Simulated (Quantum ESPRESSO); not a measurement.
# SnS2 (Berndtite-2T) (P-3m1) in Quantum ESPRESSO: a series of runs

Aim: see how the results for SnS2 (Berndtite-2T) move with the level of theory and the settings. Levels: PBE, AM05, PBEsol. Tasks: dielectric tensor, phonons, phonon dispersion, Wannier functions.

Program: Quantum ESPRESSO 7.5. These are calculated values, not measurements. Logs are shortened: lines on timing, memory, paths and dates and some standing lists are left out, and cuts for length are marked.

## 1. The structure

It takes space group P-3m1 (No. 164, trigonal). Conventional cell: a = 3.639 Å, b = 3.639 Å, c = 5.868 Å, α = 90.00°, β = 90.00°, γ = 120.00°. Sn (site symmetry -3m) has 6 S at 2.56 Å as nearest neighbours. S (site symmetry 3m) has 3 Sn at 2.56 Å as nearest neighbours.

## 2. Dielectric tensor, PBE, spin-orbit coupling, no magnetisation

pw.in reads:

```
&CONTROL
  calculation = 'scf'
  prefix = 'pwscf'
  outdir = './tmp'
  pseudo_dir = './pseudo'
  tprnfor = .true.
  tstress = .true.
  disk_io = 'low'
/
&SYSTEM
  ibrav = 0
  nat = 3
  ntyp = 2
  ecutwfc = 72
  nbnd = 40
  occupations = 'smearing'
  smearing = 'fd'
  degauss = 0.00367493
  noncolin = .true.
  lspinorb = .true.
/
&ELECTRONS
  conv_thr = 6d-10
  electron_maxstep = 120
  mixing_beta = 0.5
/
ATOMIC_SPECIES
Sn   118.7100 Sn.upf
S     32.0600 S.upf
CELL_PARAMETERS angstrom
   3.6390000000    0.0000000000    0.0000000000
  -1.8195000000    3.1514664444    0.0000000000
   0.0000000000    0.0000000000    5.8680000000
ATOMIC_POSITIONS crystal
Sn     0.0000000000    0.0000000000    0.0000000000
S      0.6666666667    0.3333333333    0.7500000000
S      0.3333333333    0.6666666667    0.2500000000
K_POINTS automatic
6 6 4 0 0 1
```

scf2.in reads:

```
&CONTROL
  calculation = 'scf'
  prefix = 'pwscf'
  outdir = './tmp'
  pseudo_dir = './pseudo'
  tprnfor = .true.
  tstress = .true.
  disk_io = 'low'
/
&SYSTEM
  ibrav = 0
  nat = 3
  ntyp = 2
  ecutwfc = 72
  nbnd = 40
  occupations = 'fixed'
  noncolin = .true.
  lspinorb = .true.
/
&ELECTRONS
  conv_thr = 1d-13
  electron_maxstep = 120
  mixing_beta = 0.5
  startingpot = 'file'
  startingwfc = 'file'
/
ATOMIC_SPECIES
Sn   118.7100 Sn.upf
S     32.0600 S.upf
CELL_PARAMETERS angstrom
   3.6390000000    0.0000000000    0.0000000000
  -1.8195000000    3.1514664444    0.0000000000
   0.0000000000    0.0000000000    5.8680000000
ATOMIC_POSITIONS crystal
Sn     0.0000000000    0.0000000000    0.0000000000
S      0.6666666667    0.3333333333    0.7500000000
S      0.3333333333    0.6666666667    0.2500000000
K_POINTS automatic
6 6 4 0 0 1
```

ph.in reads:

```
dielectric of SnS2
&INPUTPH
  prefix = 'pwscf'
  outdir = './tmp'
  tr2_ph = 1d-16
  fildyn = 'dyn'
  niter_ph = 60
  alpha_mix(1) = 0.7
  epsil = .true.
  trans = .false.
  zeu = .true.
/
0.0000000000 0.0000000000 0.0000000000
```

Potentials or basis: PseudoDojo 0.4 FR PBE standard.

Command:

```console
$ OMP_NUM_THREADS=1 pw.x -in pw.in > pw.out
$ OMP_NUM_THREADS=1 pw.x -in scf2.in > scf2.out
$ OMP_NUM_THREADS=1 ph.x -in ph.in > ph.out
```

pw.out:

```text
This program is part of the open-source Quantum ESPRESSO suite
     for quantum simulation of materials; please cite
[... 9 lines left out ...]
     --------------------
     sticks:   dense  smooth     PW     G-vecs:    dense   smooth      PW
     Sum         931     931    265                37493    37493    5781

     Using Slab Decomposition

     bravais-lattice index     =            0
     lattice parameter (alat)  =       6.8767  a.u.
     unit-cell volume          =     454.1313 (a.u.)^3
     number of atoms/cell      =            3
     number of atomic types    =            2
     number of electrons       =        26.00
     number of Kohn-Sham states=           40
     kinetic-energy cutoff     =      72.0000  Ry
     charge density cutoff     =     288.0000  Ry
     scf convergence threshold =      6.0E-10
     mixing beta               =       0.5000
     number of iterations used =            8  plain     mixing
     Exchange-correlation= PBE
                           (   1   4   3   4   0   0   0)
     Non magnetic calculation with spin-orbit

     celldm(1)=   6.876713  celldm(2)=   0.000000  celldm(3)=   0.000000
     celldm(4)=   0.000000  celldm(5)=   0.000000  celldm(6)=   0.000000

     crystal axes: (cart. coord. in units of alat)
               a(1) = (   1.000000   0.000000   0.000000 )
               a(2) = (  -0.500000   0.866025   0.000000 )
               a(3) = (   0.000000   0.000000   1.612531 )

     reciprocal axes: (cart. coord. in units 2 pi/alat)
               b(1) = (  1.000000  0.577350 -0.000000 )
               b(2) = (  0.000000  1.154701  0.000000 )
               b(3) = (  0.000000 -0.000000  0.620143 )

     PseudoPot. # 1 for Sn read from file:
     Sn.upf
     Pseudo is Norm-conserving + core correction, Zval = 14.0
     Generated using ONCVPSP code by D. R. Hamann
     Using radial grid of 1668 points, 10 beta functions with:
                l(1) =   0
                l(2) =   0
                l(3) =   1
                l(4) =   1
                l(5) =   1
                l(6) =   1
                l(7) =   2
                l(8) =   2
                l(9) =   2
               l(10) =   2

     PseudoPot. # 2 for S  read from file:
     S.upf
     Pseudo is Norm-conserving + core correction, Zval =  6.0
     Generated using ONCVPSP code by D. R. Hamann
     Using radial grid of 1146 points, 10 beta functions with:
                l(1) =   0
                l(2) =   0
                l(3) =   1
                l(4) =   1
                l(5) =   1
                l(6) =   1
                l(7) =   2
                l(8) =   2
                l(9) =   2
               l(10) =   2

     atomic species   valence    mass     pseudopotential
     Sn               14.00   118.71000     Sn( 1.00)
     S                 6.00    32.06000     S ( 1.00)

     12 Sym. Ops., with inversion, found

   Cartesian axes

     site n.     atom                  positions (alat units)
         1        Sn     tau(   1) = (   0.0000000   0.0000000   0.0000000  )
         2        S      tau(   2) = (   0.5000000   0.2886751   1.2093982  )
         3        S      tau(   3) = (  -0.0000000   0.5773503   0.4031327  )

     number of k points=    20  Fermi-Dirac smearing, width (Ry)=  0.0037
                       cart. coord. in units 2pi/alat
        k(    1) = (   0.0000000   0.0000000   0.0775179), wk =   0.0138889
        k(    2) = (   0.0000000   0.0000000   0.2325537), wk =   0.0138889
        k(    3) = (   0.0000000   0.1924501   0.0775179), wk =   0.0416667
        k(    4) = (   0.0000000   0.1924501   0.2325537), wk =   0.0416667
        k(    5) = (   0.0000000   0.3849002   0.0775179), wk =   0.0416667
        k(    6) = (   0.0000000   0.3849002   0.2325537), wk =   0.0416667
[... 12 lines left out ...]
        k(   19) = (  -0.1666667   0.4811252  -0.0775179), wk =   0.0833333
        k(   20) = (  -0.1666667   0.4811252  -0.2325537), wk =   0.0833333

     Dense  grid:    37493 G-vectors     FFT dimensions: (  40,  40,  60)

     Initial potential from superposition of free atoms

     starting charge      25.9984, renormalised to      26.0000
     Starting wfcs are   34 randomized atomic wfcs +    6 random wfcs

     Self-consistent Calculation

     iteration #  1     ecut=    72.00 Ry     beta= 0.50
     Davidson diagonalization with overlap
     ethr =  1.00E-02,  avg # of iterations =  5.2

     Threshold (ethr) on eigenvalues was too large:
     Diagonalizing with lowered threshold

     Davidson diagonalization with overlap
     ethr =  5.01E-04,  avg # of iterations =  2.7

     total energy              =    -201.72768341 Ry
     estimated scf accuracy    <       0.12918595 Ry

     iteration #  2     ecut=    72.00 Ry     beta= 0.50
     Davidson diagonalization with overlap
     ethr =  4.97E-04,  avg # of iterations =  2.5

     total energy              =    -201.75268642 Ry
     estimated scf accuracy    <       0.02381366 Ry

     iteration #  3     ecut=    72.00 Ry     beta= 0.50
     Davidson diagonalization with overlap
     ethr =  9.16E-05,  avg # of iterations =  5.5

     total energy              =    -201.75802514 Ry
     estimated scf accuracy    <       0.00346912 Ry
[... 33 lines left out ...]
     total energy              =    -201.75847771 Ry
     estimated scf accuracy    <       0.00000004 Ry

     iteration #  9     ecut=    72.00 Ry     beta= 0.50
     Davidson diagonalization with overlap
     ethr =  1.62E-10,  avg # of iterations =  2.0

     total energy              =    -201.75847772 Ry
     estimated scf accuracy    <          1.2E-09 Ry

     iteration # 10     ecut=    72.00 Ry     beta= 0.50
     Davidson diagonalization with overlap
     ethr =  4.70E-12,  avg # of iterations =  3.2

     End of self-consistent calculation

          k = 0.0000 0.0000 0.0775 (  4704 PWs)   bands (ev):

   -14.7657 -14.7657 -14.7330 -14.7330 -13.7507 -13.7507 -13.7011 -13.7011
   -13.6958 -13.6958  -7.0587  -7.0587  -5.0450  -5.0450   1.2605   1.2605
     6.0438   6.0438   6.2046   6.2046   6.4197   6.4197   6.4677   6.4677
     6.4898   6.4898   9.0207   9.0207  10.4451  10.4451  12.0054  12.0054
    12.3911  12.3911  15.7194  15.7194  16.1654  16.1654  16.1787  16.1787

          k = 0.0000 0.0000 0.2326 (  4698 PWs)   bands (ev):

   -14.7656 -14.7656 -14.7329 -14.7329 -13.7507 -13.7507 -13.7012 -13.7012
   -13.6957 -13.6957  -6.9362  -6.9362  -5.3098  -5.3098   2.0194   2.0194
     5.1438   5.1438   6.0053   6.0053   6.1419   6.1419   6.5180   6.5180
     6.5642   6.5642   9.8014   9.8014  10.4928  10.4928  11.8304  11.8304
    12.2032  12.2032  15.6172  15.6172  15.7776  15.7776  15.7931  15.7931

          k = 0.0000 0.1925 0.0775 (  4681 PWs)   bands (ev):
[... 17 lines left out ...]
   -14.7632 -14.7632 -14.7357 -14.7357 -13.7565 -13.7565 -13.7126 -13.7126
   -13.6735 -13.6735  -5.8979  -5.8979  -4.4403  -4.4403   0.5411   0.5411
     2.9894   2.9894   4.1451   4.1451   4.5790   4.5790   6.1445   6.1445
     6.5094   6.5094   8.7355   8.7355  11.5439  11.5439  13.1502  13.1502
    13.4370  13.4370  14.3552  14.3552  16.0098  16.0098  16.7343  16.7344

          k = 0.0000 0.3849 0.2326 (  4681 PWs)   bands (ev):

   -14.7632 -14.7632 -14.7358 -14.7358 -13.7566 -13.7566 -13.7126 -13.7126
   -13.6734 -13.6734  -5.7911  -5.7911  -4.6059  -4.6059   0.5396   0.5396
     2.8846   2.8846   4.6656   4.6656   4.8899   4.8899   5.7259   5.7259
     6.2870   6.2870   8.5234   8.5234  11.8387  11.8387  13.2194  13.2194
    13.5741  13.5741  13.9205  13.9205  16.5920  16.5920  17.0173  17.0173

          k = 0.0000-0.5774 0.0775 (  4664 PWs)   bands (ev):

   -14.7659 -14.7659 -14.7349 -14.7349 -13.7651 -13.7651 -13.7107 -13.7107
   -13.6629 -13.6629  -5.1264  -5.1264  -4.4714  -4.4714  -0.1098  -0.1098
     2.3029   2.3029   4.1056   4.1056   4.2771   4.2771   5.8612   5.8612
     6.4439   6.4439   8.4278   8.4278  11.2869  11.2869  12.8484  12.8484
    13.0336  13.0336  14.0604  14.0604  17.1266  17.1266  18.0817  18.0817

          k = 0.0000-0.5774 0.2326 (  4684 PWs)   bands (ev):

   -14.7659 -14.7659 -14.7349 -14.7349 -13.7652 -13.7652 -13.7107 -13.7107
   -13.6628 -13.6628  -5.0542  -5.0542  -4.5216  -4.5216  -0.2275  -0.2275
     1.9831   1.9831   4.3423   4.3423   4.7927   4.7927   6.1105   6.1105
     6.1993   6.1993   8.2445   8.2445  11.4761  11.4761  12.5430  12.5430
    13.2057  13.2057  13.6270  13.6270  17.1908  17.1908  18.7613  18.7615

          k = 0.1667 0.2887 0.0775 (  4695 PWs)   bands (ev):

   -14.7609 -14.7609 -14.7368 -14.7368 -13.7504 -13.7504 -13.7138 -13.7138
   -13.6808 -13.6808  -6.1605  -6.1605  -4.5180  -4.5180   0.9594   0.9594
     3.3450   3.3450   3.6711   3.6711   5.3613   5.3613   5.6544   5.6544
     6.6487   6.6487   9.5946   9.5946  12.2582  12.2582  12.6874  12.6874
    13.4524  13.4524  14.0234  14.0234  14.6534  14.6534  17.0802  17.0803

          k = 0.1667 0.2887 0.2326 (  4681 PWs)   bands (ev):

   -14.7610 -14.7610 -14.7368 -14.7368 -13.7504 -13.7504 -13.7138 -13.7138
   -13.6807 -13.6807  -6.0479  -6.0479  -4.7156  -4.7156   1.0707   1.0707
     3.3312   3.3312   4.1007   4.1007   5.0604   5.0604   5.7214   5.7214
     6.3344   6.3344   9.5771   9.5771  12.1292  12.1292  12.8694  12.8694
    13.5475  13.5475  13.9979  13.9979  15.4697  15.4698  16.1925  16.1925
[... 19 lines left out ...]
   -14.7533 -14.7533 -14.7440 -14.7440 -13.7407 -13.7407 -13.7318 -13.7318
   -13.6712 -13.6712  -4.5698  -4.5698  -4.5513  -4.5513  -0.4080  -0.4080
     3.0482   3.0482   3.1454   3.1454   3.5027   3.5027   5.5379   5.5379
     5.5423   5.5423   8.9774   8.9774  13.3834  13.3834  13.5963  13.5963
    14.4582  14.4582  14.7737  14.7737  15.8836  15.8836  15.9113  15.9113

          k = 0.3333 0.5774 0.2326 (  4686 PWs)   bands (ev):

   -14.7533 -14.7533 -14.7441 -14.7441 -13.7409 -13.7409 -13.7318 -13.7318
   -13.6712 -13.6712  -4.5558  -4.5558  -4.5373  -4.5373  -0.3504  -0.3504
     2.6936   2.6936   2.7797   2.7797   3.2323   3.2323   6.2822   6.2822
     6.2946   6.2946   9.7070   9.7070  12.2691  12.2691  12.4731  12.4731
    14.0059  14.0059  15.2375  15.2375  16.3691  16.3692  16.3794  16.3795

          k = 0.0000 0.1925-0.0775 (  4681 PWs)   bands (ev):

   -14.7631 -14.7631 -14.7347 -14.7347 -13.7478 -13.7478 -13.7089 -13.7089
   -13.6903 -13.6903  -6.7479  -6.7479  -4.8314  -4.8314   1.3055   1.3055
     4.2125   4.2125   5.2845   5.2845   5.3964   5.3964   6.6752   6.6752
     6.7300   6.7300   9.8305   9.8305  11.2340  11.2340  12.2588  12.2588
    12.6589  12.6589  14.4526  14.4526  16.0813  16.0813  16.3656  16.3656

          k = 0.0000 0.1925-0.2326 (  4689 PWs)   bands (ev):

   -14.7632 -14.7632 -14.7347 -14.7347 -13.7478 -13.7478 -13.7089 -13.7089
   -13.6902 -13.6902  -6.6278  -6.6278  -5.0772  -5.0772   1.8107   1.8107
     4.2763   4.2763   5.2697   5.2697   5.4523   5.4523   5.9298   5.9298
     6.5887   6.5887   9.7809   9.7809  11.5165  11.5165  12.4854  12.4854
    12.7443  12.7443  14.3202  14.3202  15.4816  15.4816  16.5527  16.5528

          k = 0.0000 0.3849-0.0775 (  4702 PWs)   bands (ev):

   -14.7632 -14.7632 -14.7357 -14.7357 -13.7565 -13.7565 -13.7125 -13.7125
   -13.6735 -13.6735  -5.8999  -5.8999  -4.4440  -4.4440   0.7082   0.7082
     2.6213   2.6213   4.1015   4.1015   4.5602   4.5602   6.4728   6.4728
     6.5642   6.5642   8.9991   8.9991  11.4964  11.4964  12.8704  12.8704
    13.0651  13.0651  13.6195  13.6195  16.3625  16.3625  17.9718  17.9718

          k = 0.0000 0.3849-0.2326 (  4681 PWs)   bands (ev):

   -14.7632 -14.7632 -14.7357 -14.7357 -13.7566 -13.7566 -13.7126 -13.7126
   -13.6734 -13.6734  -5.7932  -5.7932  -4.6089  -4.6089   0.6986   0.6986
     2.5760   2.5760   4.5706   4.5706   4.7187   4.7187   6.1586   6.1586
     6.3415   6.3415   8.9059   8.9059  11.5766  11.5766  12.6883  12.6883
    13.4052  13.4052  13.5821  13.5821  16.9145  16.9145  17.7192  17.7192

          k =-0.1667 0.4811-0.0775 (  4678 PWs)   bands (ev):

   -14.7604 -14.7604 -14.7383 -14.7383 -13.7557 -13.7557 -13.7166 -13.7166
   -13.6697 -13.6697  -5.2223  -5.2223  -4.3582  -4.3582   0.0118   0.0118
     2.5180   2.5180   3.6916   3.6916   4.1262   4.1262   5.5755   5.5755
     6.1156   6.1156   9.0974   9.0974  12.4493  12.4493  13.0600  13.0600
    13.5597  13.5597  13.8398  13.8398  15.9581  15.9581  17.6382  17.6383

          k =-0.1667 0.4811-0.2326 (  4687 PWs)   bands (ev):

   -14.7604 -14.7604 -14.7383 -14.7383 -13.7558 -13.7558 -13.7166 -13.7166
   -13.6696 -13.6696  -5.1414  -5.1414  -4.4387  -4.4387  -0.0099  -0.0099
     2.2764   2.2764   3.5369   3.5369   4.2519   4.2519   5.9066   5.9066
     6.4663   6.4663   9.3224   9.3224  11.9086  11.9086  12.9682  12.9682
    13.3162  13.3162  13.8228  13.8228  16.5291  16.5291  16.9658  16.9658

     the Fermi energy is     7.5036 ev

!    total energy              =    -201.75847772 Ry
     estimated scf accuracy    <          5.2E-11 Ry
     smearing contrib. (-TS)   =      -0.00000000 Ry
     internal energy E=F+TS    =    -201.75847772 Ry

     The total energy is F=E-TS. E is the sum of the following terms:
     one-electron contribution =     -83.80344944 Ry
     hartree contribution      =      56.48935799 Ry
     xc contribution           =     -56.87169888 Ry
     ewald contribution        =    -117.57268739 Ry

     convergence has been achieved in  10 iterations

     Forces acting on atoms (cartesian axes, Ry/au):

     atom    1 type  1   force =     0.00000000    0.00000000    0.00000000
     atom    2 type  2   force =     0.00000000    0.00000000   -0.01101732
     atom    3 type  2   force =     0.00000000    0.00000000    0.01101732

     Total force =     0.015581     Total SCF correction =     0.000000

     Computing stress (Cartesian axis) and pressure

          total   stress  (Ry/bohr**3)                   (kbar)     P=       46.10
   0.00032567  -0.00000000   0.00000000           47.91       -0.00        0.00
  -0.00000000   0.00032567   0.00000000           -0.00       47.91        0.00
   0.00000000   0.00000000   0.00028879            0.00        0.00       42.48

=------------------------------------------------------------------------------=
   JOB DONE.
=------------------------------------------------------------------------------=
```

Wall time 28 min (1 thread of Intel Xeon Platinum 8259CL at 2.50GHz (Skylake/Cascade Lake), shared host); peak memory 0.26 GiB.

What came out:

- Free energy: -2745.0639 eV
- Pressure: 4.6 GPa
- Largest force: 0.283 eV/Å
- Electronic dielectric tensor (diagonal): 8.94, 8.94, 6.12
- Born charges (mean of the diagonal): Sn +3.91; S -2.02 e

Forces in eV/Å, atoms in the order of the input:
```
Sn   0.000  0.000  0.000
S    0.000  0.000 -0.283
S    0.000  0.000  0.283
```

Stress tensor (GPa, compression positive):
```
4.79 0.00 0.00
0.00 4.79 0.00
0.00 0.00 4.25
```

Electronic dielectric tensor:
```
8.94 0.00 0.00
0.00 8.94 0.00
0.00 0.00 6.12
```

Born effective charge tensors (e):
atom 1, Sn
```
4.94 0.00 0.00
0.00 4.94 0.00
0.00 0.00 1.85
```
atom 2, S
```
-2.56  0.00  0.00
 0.00 -2.56  0.00
 0.00  0.00 -0.92
```
atom 3, S
```
-2.56  0.00  0.00
 0.00 -2.56  0.00
 0.00  0.00 -0.92
```

Caveat: the mesh is thin for the dielectric tensor, Born charges and intensities, which usually come out too large; the cell is more than 3 GPa from zero pressure, which shifts response properties; the Born charges break their sum rule by 0.12 e, a sign of too thin a mesh; this functional lacks dispersion, which binds the layers, so the pressure and a relaxed spacing across them are unreliable.

(Part 1 of 4 ends here.)
